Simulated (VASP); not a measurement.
# TiNi (P2_1/m) in VASP: equation of state

Aim: energy against volume of TiNi in PBE, for its equilibrium volume and stiffness.

All numbers are computed with VASP 6.6.1; they aren't measurements. Logs are shortened: lines on timing, memory, paths and dates and some standing lists are left out, and cuts for length are marked.

## 1. The structure

Symmetry: P2_1/m, No. 11, monoclinic system. Conventional cell: a = 2.884 Å, b = 4.106 Å, c = 4.667 Å, α = 90.00°, β = 97.94°, γ = 90.00°. Ni (site symmetry m) has 7 Ti at 2.51 to 2.62 Å and 4 Ni at 2.61 to 2.88 Å as nearest neighbours. Around Ti (site symmetry m) lie 7 Ni at 2.51 to 2.62 Å and 2 Ti at 2.88 Å.

## 2. Equation of state, PBE, collinear spin, ferromagnetic start, 12.86 Å³/atom (volume scaled by 0.94)

File INCAR:

```
ALGO     = Normal         # electronic algorithm
EDIFF    = 1E-7           # SCF threshold, eV
ENCUT    = 520            # plane-wave cutoff, eV
GGA      = PE             # functional
ISIF     = 2              # what is computed and relaxed
ISMEAR   = -1             # smearing method
ISPIN    = 2              # spin polarisation
LASPH    = True           # aspherical terms in the spheres
LCHARG   = False          # write CHGCAR
LMAXMIX  = 4              # l up to which the mixer works
LORBIT   = 11             # projections on sites
LREAL    = False          # projectors in reciprocal space
LWAVE    = False          # write WAVECAR
MAGMOM   = 1 1 1 1        # initial moments
NBANDS   = 34             # bands
NELM     = 100            # most SCF steps
PREC     = Accurate       # precision mode
SIGMA    = 0.05           # smearing width, eV
```

File KPOINTS:

```
k-points
0
Gamma
  9 7 6
```

File POSCAR:

```
TiNi
1.0
    2.8248324617      0.0000000000      0.0000000000
    0.0000000000      4.0223764796      0.0000000000
   -0.6314164138      0.0000000000      4.5283105537
Ni Ti
2 2
Direct
    0.0387000000      0.7500000000      0.1748000000
    0.9613000000      0.2500000000      0.8252000000
    0.5887000000      0.2500000000      0.2816000000
    0.4113000000      0.7500000000      0.7184000000
```

Potentials or basis: VASP PAW PBE potentials, release 64 (Ni, Ti_sv).

Launch:

```console
$ cat potpaw_PBE.64/Ni/POTCAR potpaw_PBE.64/Ti_sv/POTCAR > POTCAR
$ mpirun -np 1 vasp_std > vasp.out
```

OUTCAR:

```text
EDIFF = 1E-7
   ENCUT = 520
   GGA = PE
   ISIF = 2
   ISMEAR = -1
   ISPIN = 2
   LASPH = True
   LORBIT = 11
   LREAL = False
   NELM = 100
   PREC = Accurate

 Found    112 irreducible k-points:

 Following reciprocal coordinates:
            Coordinates               Weight
  0.000000  0.000000  0.000000      1.000000
  0.111111  0.000000  0.000000      2.000000
  0.222222  0.000000  0.000000      2.000000
  0.333333  0.000000  0.000000      2.000000
  0.444444  0.000000  0.000000      2.000000
  0.000000  0.142857  0.000000      2.000000
   k-points           NKPTS =    112   k-points in BZ     NKDIM =    112   number of bands    NBANDS=     34
   number of dos      NEDOS =    301   number of ions     NIONS =      4
   total plane-waves  NPLWV =  25920
   dimension x,y,z NGX =    24 NGY =   30 NGZ =   36
   dimension x,y,z NGXF=    48 NGYF=   60 NGZF=   72
   ions per type =               2   2
   NGX,Y,Z   is equivalent  to a cutoff of  14.12, 12.40, 13.09 a.u.
   NGXF,Y,Z  is equivalent  to a cutoff of  28.25, 24.80, 26.18 a.u.
 SYSTEM =  unknown system
   PREC   = accura    normal or accurate (medium, high low for compatibility)
   ISTART =      0    job   : 0-new  1-cont  2-samecut
   ICHARG =      2    charge: 1-file 2-atom 10-const
   ISPIN  =      2    spin polarized calculation?
   LNONCOLLINEAR =      F non collinear calculations
   LSORBIT =      F    spin-orbit coupling
   LASPH  =      T    aspherical Exc in radial PAW
   ENCUT  =  520.0 eV  38.22 Ry    6.18 a.u.   5.25  7.48  8.50*2*pi/ulx,y,z
   NELM   =    100;   NELMIN=  2; NELMDL= -5     # of ELM steps
   EDIFF  = 0.1E-06   stopping-criterion for ELM
   LREAL  =      F    real-space projection
   EDIFFG = 0.1E-05   stopping-criterion for IOM
   NSW    =      0    number of steps for IOM
   IBRION =     -1    ionic relax: 0-MD 1-quasi-New 2-CG
   NFREE  =      0    steps in history (QN), initial steepest desc. (CG)
   ISIF   =      2    stress and relaxation
   ISYM   =      2    0-nonsym 1-usesym 2-fastsym
   POTIM  = 0.5000    time-step for ionic-motion
   TEBEG  =    0.0;   TEEND  =   0.0 temperature during run
   PSTRESS=    0.0 pullay stress
   NELECT =      44.0000    total number of electrons
   NUPDOWN=      -1.0000    fix difference up-down
   EMIN   =  10.00;   EMAX   =-10.00  energy-range for DOS
   EFERMI =   0.00;   METHOD = LEGACY
   ISMEAR =    -1;   SIGMA  =   0.05  broadening in eV -4-tet -1-fermi 0-gaus
   EFERMI_NEDOS =   21; number of points for ismear=-14 and -15
   IALGO  =     38    algorithm
   IMIX   =      4    mixing-type and parameters
     AMIX     =   0.40;   BMIX     =  1.00
     AMIX_MAG =   1.60;   BMIX_MAG =  1.00
  volume/ion in A,a.u.               =      12.86        86.81
  Fermi-wavevector in a.u.,A,eV,Ry     =   1.553896  2.936437 32.852514  2.414592
  Thomas-Fermi vector in A             =   2.658060
   LORBIT       =     11    0 simple, 1 ext, 2 COOP (PROOUT), +10 PAW based schemes
   GGA     = PE    functional components
   LHFCALC =     F    Hartree Fock is set to
   AEXX    =    0.0000 exact exchange contribution
   IVDW    =     0    specifies the selected vdW correction
   LEPSILON=     F    determine dielectric tensor
   LRPA    =     F    only Hartree local field effects (RPA)
 spin polarized calculation
  energy-cutoff  :      520.00
  volume of cell :       51.45
 maximum number of plane-waves:      1402
 NGX is ok and might be reduce to    24
   NGX = 11   NGY = 15   NGZ = 17

 number of electron      43.9999990 magnetization       0.0000610

 number of electron      43.9999990 magnetization      -0.0000225

 Free energy of the ion-electron system (eV)
  ---------------------------------------------------
  ext. energy  EPLUGINS =         0.00000000
  ---------------------------------------------------
  free energy    TOTEN  =       -28.08202546 eV

  energy without entropy =      -28.05458489  energy(sigma->0) =      -28.06830518

 E-fermi :   9.9836     XC(G=0): -12.6738

 val. band max:        9.9833143333   @ k =  -0.1111   0.1429   0.1667
 cond. band min:       9.9863843841   @ k =   0.4444   0.2857   0.3333
 fundamental gap:      0.0030700507
 Fermi energy:         9.9835635720

 spin component 1

 k-point     1 :       0.0000    0.0000    0.0000
  band No.  band energies     occupation
      1     -47.0049      1.00000
      2     -46.9519      1.00000
      3     -23.3486      1.00000
      4     -23.3204      1.00000
      5     -23.1522      1.00000
      6     -23.0969      1.00000
[... 26 lines left out ...]
     33      19.0556      0.00000
     34      19.5914      0.00000

 k-point     2 :       0.1111    0.0000    0.0000
  band No.  band energies     occupation
      1     -46.9977      1.00000
      2     -46.9457      1.00000
      3     -23.3412      1.00000
      4     -23.3132      1.00000
      5     -23.1484      1.00000
      6     -23.1078      1.00000
[... 29 lines left out ...]
  band No.  band energies     occupation
      1     -46.9439      1.00000
      2     -46.9005      1.00000
      3     -23.5015      1.00000
      4     -23.4580      1.00000
      5     -23.2857      1.00000
      6     -23.2420      1.00000
[... 26 lines left out ...]
     33      18.8867      0.00000
     34      19.0650      0.00000

 k-point     6 :       0.0000    0.1429    0.0000
  band No.  band energies     occupation
      1     -47.0021      1.00000
      2     -46.9543      1.00000
      3     -23.3460      1.00000
      4     -23.3132      1.00000
      5     -23.1621      1.00000
      6     -23.1041      1.00000
[... 26 lines left out ...]
     33      19.1107      0.00000
     34      19.2455      0.00000

 [... further k-points ...]

 spin component 2

 k-point     1 :       0.0000    0.0000    0.0000
  band No.  band energies     occupation
      1     -47.0049      1.00000
      2     -46.9519      1.00000
      3     -23.3486      1.00000
      4     -23.3204      1.00000
      5     -23.1522      1.00000
      6     -23.0969      1.00000
[... 26 lines left out ...]
     33      19.0556      0.00000
     34      19.5913      0.00000

 k-point     2 :       0.1111    0.0000    0.0000
  band No.  band energies     occupation
      1     -46.9977      1.00000
      2     -46.9457      1.00000
      3     -23.3412      1.00000
      4     -23.3132      1.00000
      5     -23.1484      1.00000
      6     -23.1078      1.00000
[... 26 lines left out ...]
     33      19.1317      0.00000
     34      20.1000      0.00000

 k-point     3 :       0.2222    0.0000    0.0000
  band No.  band energies     occupation
      1     -46.9792      1.00000
      2     -46.9300      1.00000
      3     -23.3222      1.00000
      4     -23.2997      1.00000
      5     -23.2348      1.00000
      6     -23.1918      1.00000
[... 26 lines left out ...]
     33      17.6166      0.00000
     34      19.2260      0.00000

 k-point     4 :       0.3333    0.0000    0.0000
  band No.  band energies     occupation
      1     -46.9579      1.00000
      2     -46.9121      1.00000
      3     -23.3970      1.00000
      4     -23.3662      1.00000
      5     -23.3002      1.00000
      6     -23.2523      1.00000
[... 26 lines left out ...]
     33      17.5958      0.00000
     34      19.2511      0.00000

 k-point     5 :       0.4444    0.0000    0.0000
  band No.  band energies     occupation
      1     -46.9439      1.00000
      2     -46.9005      1.00000
      3     -23.5015      1.00000
      4     -23.4580      1.00000
      5     -23.2857      1.00000
      6     -23.2420      1.00000
[... 26 lines left out ...]
     33      18.8867      0.00000
     34      19.0650      0.00000

 k-point     6 :       0.0000    0.1429    0.0000
  band No.  band energies     occupation
      1     -47.0021      1.00000
      2     -46.9543      1.00000
      3     -23.3460      1.00000
      4     -23.3132      1.00000
      5     -23.1621      1.00000
      6     -23.1041      1.00000
[... 26 lines left out ...]
     33      19.1107      0.00000
     34      19.2455      0.00000

 [... further k-points ...]

------------------------ aborting loop because EDIFF is reached ----------------------------------------

  FORCE on cell =-STRESS in cart. coord.  units (eV):
  Direction    XX          YY          ZZ          XY          YZ          ZX
  --------------------------------------------------------------------------------------
  -------------------------------------------------------------------------------------
  Total        4.0277266      3.6807839      3.8688627      0.0000000      0.0000000     -0.2114228
  in kB      125.4177356    114.6144282    120.4709373      0.0000000      0.0000000     -6.5834086
  external PRESSURE =     120.1677003 kB  Pullay stress =       0.0000000 kB

 VOLUME and BASIS-vectors are now :
 -----------------------------------------------------------------------------
  energy-cutoff  :      520.00
  volume of cell :       51.45
      direct lattice vectors                 reciprocal lattice vectors
     2.824832462  0.000000000  0.000000000     0.354003295  0.000000000  0.049361343
     0.000000000  4.022376480  0.000000000     0.000000000  0.248609250  0.000000000
    -0.631416414  0.000000000  4.528310554     0.000000000  0.000000000  0.220832911

 POSITION                                       TOTAL-FORCE (eV/Angst)
 -----------------------------------------------------------------------------------
     -0.00105      3.01678      0.79155         0.040329     -0.000000      0.095545
      2.19447      1.00559      3.73676        -0.040329     -0.000000     -0.095545
      1.48517      1.00559      1.27517        -0.131061     -0.000000      0.335062
      0.70824      3.01678      3.25314         0.131061      0.000000     -0.335062
 -----------------------------------------------------------------------------------
    total drift:                                0.000000     -0.000000      0.000000

  FREE ENERGIE OF THE ION-ELECTRON SYSTEM (eV)
  ---------------------------------------------------
  free  energy   TOTEN  =       -28.0820254626 eV

  energy  without entropy=      -28.0545848940  energy(sigma->0) =      -28.06830518

 total charge

# of ion       s       p       d       tot
------------------------------------------
    1        0.609   0.561   8.332   9.502
    2        0.609   0.561   8.332   9.502
    3        2.249   6.176   1.909  10.333
    4        2.249   6.176   1.909  10.333
--------------------------------------------------
tot          5.715  13.473  20.481  39.670

 magnetization (x)

# of ion       s       p       d       tot
------------------------------------------
    1       -0.000  -0.000   0.000   0.000
    2       -0.000  -0.000   0.000   0.000
    3       -0.000  -0.000  -0.000  -0.000
    4       -0.000  -0.000  -0.000  -0.000
--------------------------------------------------
tot         -0.000  -0.000   0.000  -0.000
```

Run time: 6.4 min. Hardware: 1 thread of Intel Xeon Platinum 8488C (Sapphire Rapids), shared host; peak memory 0.38 GiB.

What came out:

| Property | Result |
| --- | --- |
| Free energy | -28.0820 eV |
| Pressure | 12.0 GPa |
| Largest force | 0.360 eV/Å |
| Band gap on the k mesh | none (metal or under the smearing width) |
| Net moment | 0.00 μB per cell |
| Valence electrons inside the program's atomic spheres | Ni 9.50; Ti 10.33 |

## 3. Equation of state, PBE, collinear spin, ferromagnetic start, 13.14 Å³/atom (volume scaled by 0.96)

File INCAR:

```
SYSTEM = TiNi
PREC = Accurate ; ENCUT = 520
EDIFF = 1E-7 ; ISMEAR = -1
SIGMA = 0.05 ; LREAL = .FALSE.
LASPH = .TRUE. ; NELM = 100
ALGO = Normal ; ISIF = 2
LWAVE = .FALSE. ; LCHARG = .FALSE.
ISPIN = 2 ; MAGMOM = 1 1 1 1
LORBIT = 11 ; LMAXMIX = 4
GGA = PE ; NBANDS = 34
```

File KPOINTS:

```
Automatic mesh
0
G
  9 7 6
  0 0 0
```

File POSCAR:

```
TiNi
1.0
    2.8447263035      0.0000000000      0.0000000000
    0.0000000000      4.0507040078      0.0000000000
   -0.6358631548      0.0000000000      4.5602011153
Ni Ti
2 2
Direct
    0.0387000000      0.7500000000      0.1748000000
    0.9613000000      0.2500000000      0.8252000000
    0.5887000000      0.2500000000      0.2816000000
    0.4113000000      0.7500000000      0.7184000000
```

Potentials or basis: VASP PAW PBE potentials, release 64 (Ni, Ti_sv).

Launch:

```console
$ cat potpaw_PBE.64/Ni/POTCAR potpaw_PBE.64/Ti_sv/POTCAR > POTCAR
$ mpirun -np 1 vasp_std > vasp.out
```

Wall time 5.7 min (1 thread of Intel Xeon Platinum 8488C (Sapphire Rapids), shared host); peak memory 0.38 GiB.

The run converged. Its results:

```
Free energy                                           : -28.1500 eV
Pressure                                              : 7.8 GPa
Largest force                                         : 0.270 eV/Å
Band gap on the k mesh                                : none (metal or under the smearing width)
Net moment                                            : 0.00 μB per cell
Valence electrons inside the program's atomic spheres : Ni 9.46; Ti 10.30
```

## 4. Equation of state, PBE, collinear spin, ferromagnetic start, 13.41 Å³/atom (volume scaled by 0.98)

File INCAR:

```
ALGO     = Normal         # electronic algorithm
EDIFF    = 1E-7           # SCF threshold, eV
ENCUT    = 520            # plane-wave cutoff, eV
GGA      = PE             # functional
ISIF     = 2              # what is computed and relaxed
ISMEAR   = -1             # smearing method
ISPIN    = 2              # spin polarisation
LASPH    = True           # aspherical terms in the spheres
LCHARG   = False          # write CHGCAR
LMAXMIX  = 4              # l up to which the mixer works
LORBIT   = 11             # projections on sites
LREAL    = False          # projectors in reciprocal space
LWAVE    = False          # write WAVECAR
MAGMOM   = 1 1 1 1        # initial moments
NBANDS   = 34             # bands
NELM     = 150            # most SCF steps
PREC     = Accurate       # precision mode
SIGMA    = 0.05           # smearing width, eV
```

File KPOINTS:

```
k-points
0
Gamma
  9 7 6
```

File POSCAR:

```
TiNi
1.0
    2.8643457256      0.0000000000      0.0000000000
    0.0000000000      4.0786407804      0.0000000000
   -0.6402485565      0.0000000000      4.5916517720
Ni Ti
2 2
Direct
    0.0387000000      0.7500000000      0.1748000000
    0.9613000000      0.2500000000      0.8252000000
    0.5887000000      0.2500000000      0.2816000000
    0.4113000000      0.7500000000      0.7184000000
```

Launch:

```console
$ cat potpaw_PBE.64/Ni/POTCAR potpaw_PBE.64/Ti_sv/POTCAR > POTCAR
$ mpirun -np 1 vasp_std > vasp.out
```

It took 5.9 min on 1 thread of Intel Xeon Platinum 8488C (Sapphire Rapids), shared host; peak memory 0.39 GiB.

It converged, with:

| Item | Value |
| --- | --- |
| Free energy | -28.1907 eV |
| Pressure | 4.1 GPa |
| Largest force | 0.189 eV/Å |
| Band gap on the k mesh | none (metal or under the smearing width) |
| Net moment | 0.00 μB per cell |
| Valence electrons inside the program's atomic spheres | Ni 9.43; Ti 10.27 |

## 5. Equation of state, PBE, collinear spin, ferromagnetic start, 13.96 Å³/atom (volume scaled by 1.02)

File INCAR:

```
SYSTEM = TiNi
  PREC = Accurate
  ENCUT = 520
  EDIFF = 1E-7
  ISMEAR = -1
  SIGMA = 0.05
  LREAL = .FALSE.
  LASPH = .TRUE.
  NELM = 120
  ALGO = Normal
  ISIF = 2
  LWAVE = .FALSE.
  LCHARG = .FALSE.
  ISPIN = 2
  MAGMOM = 1 1 1 1
  LORBIT = 11
  LMAXMIX = 4
  GGA = PE
  NBANDS = 34
```

File KPOINTS:

```
Automatic mesh
0
G
  9 7 6
  0 0 0
```

File POSCAR:

```
TiNi
1.0
    2.9027979076      0.0000000000      0.0000000000
    0.0000000000      4.1333941700      0.0000000000
   -0.6488435225      0.0000000000      4.6532920370
Ni Ti
2 2
Direct
    0.0387000000      0.7500000000      0.1748000000
    0.9613000000      0.2500000000      0.8252000000
    0.5887000000      0.2500000000      0.2816000000
    0.4113000000      0.7500000000      0.7184000000
```

Launch:

```console
$ cat potpaw_PBE.64/Ni/POTCAR potpaw_PBE.64/Ti_sv/POTCAR > POTCAR
$ mpirun -np 1 vasp_std > vasp.out
```

It took 6 min on 1 thread of Intel Xeon Platinum 8488C (Sapphire Rapids), shared host; peak memory 0.4 GiB.

The run converged. Its results:

```yaml
Free_energy: -28.2014 eV
Pressure: -2.4 GPa
Largest_force: 0.097 eV/Å
Band_gap_on_the_k_mesh: none (metal or under the smearing width)
Net_moment: 0.00 μB per cell
Valence_electrons_inside_the_program's_atomic_spheres: Ni 9.37; Ti 10.22
```

## 6. Equation of state, PBE, collinear spin, ferromagnetic start, 14.23 Å³/atom (volume scaled by 1.04)

File INCAR:

```
ALGO = Normal
EDIFF = 1E-7
ENCUT = 520
GGA = PE
ISIF = 2
ISMEAR = -1
ISPIN = 2
LASPH = True
LCHARG = False
LMAXMIX = 4
LORBIT = 11
LREAL = False
LWAVE = False
MAGMOM = 1 1 1 1
NBANDS = 34
NELM = 150
PREC = Accurate
SIGMA = 0.05
```

File KPOINTS:

```
k-points
0
Gamma
  9 7 6
```

File POSCAR:

```
TiNi
1.0
    2.9216477728      0.0000000000      0.0000000000
    0.0000000000      4.1602351440      0.0000000000
   -0.6530569102      0.0000000000      4.6835090658
Ni Ti
2 2
Direct
    0.0387000000      0.7500000000      0.1748000000
    0.9613000000      0.2500000000      0.8252000000
    0.5887000000      0.2500000000      0.2816000000
    0.4113000000      0.7500000000      0.7184000000
```

Potentials or basis: VASP PAW PBE potentials, release 64 (Ni, Ti_sv).

Launch:

```console
$ cat potpaw_PBE.64/Ni/POTCAR potpaw_PBE.64/Ti_sv/POTCAR > POTCAR
$ mpirun -np 1 vasp_std > vasp.out
```

Run time: 5.4 min. Hardware: 1 thread of Intel Xeon Platinum 8488C (Sapphire Rapids), shared host; peak memory 0.41 GiB.

Results (log left out):

- Free energy: -28.1759 eV
- Pressure: -5.1 GPa
- Largest force: 0.122 eV/Å
- Band gap on the k mesh: none (metal or under the smearing width)
- Net moment: 0.00 μB per cell
- Valence electrons inside the program's atomic spheres: Ni 9.34; Ti 10.20

## 7. Equation of state, PBE, collinear spin, ferromagnetic start, 14.51 Å³/atom (volume scaled by 1.06)

File INCAR:

```
PREC = Accurate
ENCUT = 520
EDIFF = 1E-7
ISMEAR = -1
SIGMA = 0.05
LREAL = F
LASPH = T
NELM = 120
ALGO = Normal
ISIF = 2
LWAVE = F
LCHARG = F
ISPIN = 2
MAGMOM = 1 1 1 1
LORBIT = 11
LMAXMIX = 4
GGA = PE
NBANDS = 34
```

File KPOINTS:

```
regular mesh
0
Gamma
  9 7 6
```

File POSCAR:

```
TiNi
1.0
    2.9402574960      0.0000000000      0.0000000000
    0.0000000000      4.1867341714      0.0000000000
   -0.6572166205      0.0000000000      4.7133411380
Ni Ti
2 2
Direct
    0.0387000000      0.7500000000      0.1748000000
    0.9613000000      0.2500000000      0.8252000000
    0.5887000000      0.2500000000      0.2816000000
    0.4113000000      0.7500000000      0.7184000000
```

Launch:

```console
$ cat potpaw_PBE.64/Ni/POTCAR potpaw_PBE.64/Ti_sv/POTCAR > POTCAR
$ mpirun -np 1 vasp_std > vasp.out
```

Wall time 5.7 min (1 thread of Intel Xeon Platinum 8488C (Sapphire Rapids), shared host); peak memory 0.41 GiB.

The run converged. Its results:

```yaml
Free_energy: -28.1327 eV
Pressure: -7.6 GPa
Largest_force: 0.146 eV/Å
Band_gap_on_the_k_mesh: none (metal or under the smearing width)
Net_moment: 0.00 μB per cell
Valence_electrons_inside_the_program's_atomic_spheres: Ni 9.31; Ti 10.17
```

## 8. Equation of state, PBE, collinear spin, ferromagnetic start

Potentials or basis: VASP PAW PBE potentials, release 64 (Ni, Ti_sv).

No new run: the results of the series are fitted here.

Results:

```yaml
Equilibrium_volume: 13.75 Å³/atom
Bulk_modulus_at_fixed_shape_and_positions: 158 GPa
Pressure_derivative_of_the_bulk_modulus: 4.3
```

Energy against volume, from the lowest point:
```
volume (Å³/atom)  energy (meV/atom)
          12.863              31.26
          13.137              14.28
          13.411               4.08
          13.684               0.00
          13.958               1.41
          14.232               7.78
          14.505              18.61
```

Caveat: the cell was scaled at fixed shape and fractional positions, which overstates the stiffness of a crystal with free parameters, most of all of layers and chains.
